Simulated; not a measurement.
What moves the pressure of LuTe?

```xyz
2
Lattice="0.0000 3.0069 3.0069 3.0069 0.0000 3.0069 3.0069 3.0069 0.0000" Properties=species:S:1:pos:R:3 pbc="T T T"
Lu    0.0000    0.0000    0.0000
Te    3.0069    3.0069    3.0069
```

Atom numbers follow the list: Lu1, Te2.

Conventional cell: a = 6.014 Å, b = 6.014 Å, c = 6.014 Å, α = 90.00°, β = 90.00°, γ = 90.00°. Lu (atom 1) has 6 Te at 3.01 Å as nearest neighbours. Te (atom 2) has 6 Lu at 3.01 Å as nearest neighbours.

The cell is the one relaxed in the Materials Project (mp-1254), not relaxed further here; entries there can be hypothetical.

These are results of DFT, r2SCAN, all-electron LAPW, scalar-relativistic, not measurements.

Settings: a Γ-centred 12×12×12 k mesh, Fermi–Dirac smearing of 0.08 eV, basis error target 1 meV/atom, no spin polarisation.

Spin–orbit coupling is off unless a change turns it on.

In this reference run the pressure is 0.2 GPa (positive in compression). Each change below is made alone, on the same k mesh, with fractional coordinates held unless an atom is moved; x, y and z are the Cartesian axes.

(1) Order the changes by the shift of the pressure, most negative first.
A. functional lda
B. functional pbesol
C. volume scaled by 0.98
D. functional pbe
E. volume scaled by 1.02
F. no relativity

Results:

(1) A (-4.5 GPa), B (-2.3 GPa), E (-1.4 GPa), D (+0.9 GPa), C (+1.5 GPa), F (+4.1 GPa).

Time and hardware: 7 timed runs behind this (inputs of 2 atoms) took 25 to 51 s of wall time each (median 29 s), on one thread of Arm Neoverse V1 or Arm Neoverse V2. Launch command: `dft run input.yaml --threads 1 --pin off --max-ram 2048MiB --backend cpu --events-out ev --progress --plain --runs-dir out`. The hosts were shared, so the times are rough. The program was a development build.
